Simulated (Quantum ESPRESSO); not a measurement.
The system is TiCdO3.

```
CELL_PARAMETERS angstrom
3.88698 0.00000 0.00000
0.00000 3.88698 0.00000
0.00000 0.00000 3.88698
ATOMIC_POSITIONS crystal
Cd 0.00000 0.00000 0.00000
Ti 0.50000 0.50000 0.50000
O 0.00000 0.50000 0.50000
O 0.50000 0.00000 0.50000
O 0.50000 0.50000 0.00000
```

The cell comes from a database or a generator and needn't be the stable form of this composition.

```yaml
Program: Quantum ESPRESSO 7.5
Task: single point
Functional: PBE
Potentials_or_basis: SSSP 1.3 efficiency PBE
Cutoff: 816 eV
Density_cutoff: 6531 eV
k_mesh: 7 × 7 × 7
Occupations: fermi-dirac, width 0.05 eV
Spin: no spin polarisation
```

On this cell: pressure -1.1 GPa; largest force zero by symmetry; band gap on the k mesh none (metal or under the smearing width).

The same run follows on a disturbed copy (atoms moved at random, drawn with an rms of 0.05 Å):

```
Cd Ti O
1.0
     3.88698    0.00000    0.00000
     0.00000    3.88698    0.00000
     0.00000    0.00000    3.88698
Cd Ti O
1 1 3
Cartesian
  -0.0081 0.0127 -0.0268
  1.9462 1.9520 1.9209
  0.0029 1.9892 1.9527
  1.9601 0.0113 1.9400
  1.9490 1.9627 -0.0013
```

Task: What changes?

Result: The energy (extrapolated to zero smearing) moves by -0.0 meV/atom; pressure -1.1 GPa; largest force 0.229 eV/Å; band gap on the k mesh none (metal or under the smearing width).

Forces in eV/Å, atoms in the order of the input:
```
Cd  -0.022 -0.051 -0.053
Ti  -0.038 -0.048 -0.032
O    0.087 -0.049  0.049
O   -0.007  0.227  0.034
O   -0.020 -0.080  0.003
```

Caveats: semilocal functionals often make such compounds metallic where correlation or magnetic order opens a gap, which also shifts bond lengths.

Of two timed runs behind this (PBE single point; inputs of 5 atoms), the shorter needed 37 s of wall time and the longer 3.5 min, on one thread of Intel Xeon Platinum 8488C (Sapphire Rapids). Launch command: `OMP_NUM_THREADS=1 pw.x -in pw.in > pw.out`. The hosts were shared with other jobs.
